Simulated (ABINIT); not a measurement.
Crystal: SnPt.

```xyz
4
Lattice="4.1014 0.0000 0.0000 -2.0507 3.5519 0.0000 0.0000 0.0000 5.4405" Properties=species:S:1:pos:R:3 pbc="T T T"
Pt    0.0000    0.0000    2.7203
Pt    0.0000    0.0000    0.0000
Sn    2.0507    1.1840    4.0804
Sn    0.0000    2.3679    1.3601
```

```yaml
Program: ABINIT 10.8.3 (patched build)
Task: single point
Functional: PBEsol
Potentials_or_basis: JTH PAW PBE v2.0
Cutoff: 599 eV
k_mesh: 8 × 8 × 5
Occupations: fermi-dirac, width 0.05 eV
Spin: no spin polarisation
```

On this cell: pressure 1.5 GPa; largest force under 0.003 eV/Å; band gap on the k mesh none (metal or under the smearing width).

The same run follows on a disturbed copy (atoms moved at random, drawn with an rms of 0.05 Å):

```
CELL_PARAMETERS angstrom
4.10140 0.00000 0.00000
-2.05070 3.55192 0.00000
0.00000 0.00000 5.44050
ATOMIC_POSITIONS crystal
Pt 0.99602 0.00503 0.50891
Pt 0.00018 0.00034 0.99882
Sn 0.64649 0.32268 0.76166
Sn 0.33197 0.67504 0.25291
```

What changes?

The energy (extrapolated to zero smearing) moves by +14.0 meV/atom; pressure 2.0 GPa; largest force 0.970 eV/Å; band gap on the k mesh none (metal or under the smearing width).

Forces on the atoms (eV/Å):
```
Pt  -0.179 -0.129 -0.717
Pt  -0.371 -0.123  0.887
Sn   0.512  0.472 -0.374
Sn   0.038 -0.219  0.203
```

Stress tensor (GPa, compression positive):
```
 3.39  0.87 -0.13
 0.87  0.76 -0.19
-0.13 -0.19  1.78
```

Caveats: the PAW data sets were made with another functional, which shifts forces and pressure a little; the atomic spheres overlap (some runs).

Cost: of two timed runs behind this (PBEsol single point; inputs of 4 atoms), the shorter took 2.8 min of wall time and the longer 17 min, on one thread of Arm Neoverse V2. Launch command: `abinit run.abi > log 2>&1`. The hosts were shared, so the times are rough.
